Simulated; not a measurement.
Write a Python script for the program, Python API that makes a displacement scan with seeded SCF runs of HRh, space group Fm-3m. Use (first run): r2SCAN, PAW, cutoff 500 eV, 8×8×8 k-points, Fermi-Dirac smearing of 0.1 eV.

```cif
data_structure
_symmetry_space_group_name_H-M 'P 1'
_symmetry_Int_Tables_number 1
_cell_length_a 2.8461
_cell_length_b 2.8461
_cell_length_c 2.8461
_cell_angle_alpha 60.000
_cell_angle_beta 60.000
_cell_angle_gamma 60.000
_cell_volume 16.30
loop_
_atom_site_label
_atom_site_type_symbol
_atom_site_fract_x
_atom_site_fract_y
_atom_site_fract_z
_atom_site_occupancy
H1 H 0.50000 0.50000 0.50000 1
Rh1 Rh 0.00000 0.00000 0.00000 1
```

`walk.py`
```python
# -*- coding: utf-8 -*-
"""A displacement scan in HRh with warm starts."""

import dft as az
from ase import Atoms
import numpy as np


def main():
    atoms = Atoms(
        ["H", "Rh"],
        scaled_positions=[
            (0.5, 0.5, 0.5),
            (0.0, 0.0, 0.0),
        ],
        cell=[
            (0.0, 2.012479, 2.012479),
            (2.012479, 0.0, 2.012479),
            (2.012479, 2.012479, 0.0),
        ],
        pbc=True,
    )
    crystal = az.Crystal.from_ase(atoms)

    start = np.array(crystal.resolved().sites[1].position)
    previous, rows = None, []
    for step in range(6):
        target = start + step * 0.015 * np.eye(3)[1]
        job = (
            crystal.move(1, to=target).calculation()
            .occupations("Fermi-Dirac", width=0.1)  # the run then minimises F = E - TS
            .kpoints(8)
            .functional(az.Functional.R2SCAN)  # level of theory
            .basis(500)  # a bare number is in eV
            .pseudopotentials("paw")  # how the cores are treated
            .forces()
        )
        session = job.session()
        if previous is not None:
            session.seed_next_step(previous)
        previous = session.plan(retain="density").execute()
        data = previous.report
        rows.append((step, data["lagrangian_ev"], float(np.linalg.norm(data["forces_ev_ang"][1])), data["n_iterations"], data["n_symmetry_ops"]))
    rows = [(row[0], 1000 * (row[1] - rows[0][1]), *row[2:]) for row in rows]
    print("          step          dE meV  force on it eV/A      iterations      operations")
    for row in rows:
        print(f"{str(row[0]):>14s}  {row[1]:14.3f}  {row[2]:16.4f}  {row[3]:14d}  {row[4]:14d}")


if __name__ == "__main__":
    main()
```

`python walk.py` gives:
```text
          step          dE meV  force on it eV/A      iterations      operations
             0           0.000            0.0000               6              48
             1           0.097            0.0049               6               4
             2           0.451            0.0127               6               4
             3           1.251            0.0263               6               4
             4           2.800            0.0482               6               4
             5           5.505            0.0807               6               4
```

Notes:
- The mesh is modest for a metal, so energies can be off by several to tens of meV an atom and pressures by half a GPa or more; differences at equal mesh fare better.
- This cell is a computed structure, which may not be the phase found in nature.
- The first step keeps the crystal's symmetry; the moved atom lowers it.
- Timing: 13 s on 1 thread of Intel(R) Xeon(R) Platinum 8559C (Emerald Rapids), with other jobs on the host, peak memory 0.46 GiB.

(A comment or docstring line of the script was reworded after the run, the code is as it ran; lines on the test bed's own set-up are left out of the output.)
